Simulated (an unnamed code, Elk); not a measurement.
Do Elk and the unnamed code agree on CaO (Fm-3m)?

```xyz
2
Lattice="0.0000 2.4065 2.4065 2.4065 0.0000 2.4065 2.4065 2.4065 0.0000" Properties=species:S:1:pos:R:3 pbc="T T T"
Ca    0.0000    0.0000    0.0000
O     2.4065    2.4065    2.4065
```

Cell and positions are as listed in the database, not relaxed. Both programs use LDA, scalar-relativistic bands, a 8×8×8 mesh for the density and a 16×16×16 mesh for the levels. Elk 11.2.3 with local patches: APW+lo, RKmax 7.5, extra and conduction local orbitals on the fine mesh. The unnamed code: LAPW with a basis error target of 1 meV/atom.

Elk gives a gap of 3.489 eV and a least direct gap of 3.864 eV on the mesh. What does the unnamed code give?

3.484 and 3.861 eV: differences of -5 and -3 meV.

How do the interband spectra along x compare, as means of ε₂ over windows of 3 eV (independent particles; Gaussian lines of σ = 0.15 eV in the unnamed code, Lorentzian lines of half width 0.11 eV in Elk)?

| window (eV) | Elk | unnamed code | unnamed code/Elk |
| --- | --- | --- | --- |
| 3 to 6 | 1.62 | 1.64 | 1.01 |
| 6 to 9 | 4.11 | 4.19 | 1.02 |
| 9 to 12 | 3.12 | 3.19 | 1.02 |
| 12 to 15 | 0.73 | 0.69 | 0.95 |
| 15 to 18 | 1.06 | 1.06 | 1.00 |
| 18 to 21 | 0.74 | 0.74 | 0.99 |
| 21 to 24 | 0.93 | 0.91 | 0.97 |
| 24 to 27 | 2.28 | 2.34 | 1.03 |

Lorentzian tails move some weight between windows, most of all next to a gap or a strong peak.

No band mass at Γ could be compared: Elk's levels didn't follow a smooth enough curve on the short lines.

Caveats: semilocal gaps are low, and what follows the gap (onsets, screening, light masses) shifts with it; without spin-orbit coupling, bands that meet at the valence top are not the light and heavy holes of experiment.

Timing (inputs of 2 atoms): wall time on one thread of Arm Neoverse V1, LDA band structure in the unnamed code, 68 s. The times give a sense of scale. The hosts were shared with other jobs. The unnamed code was a development build.
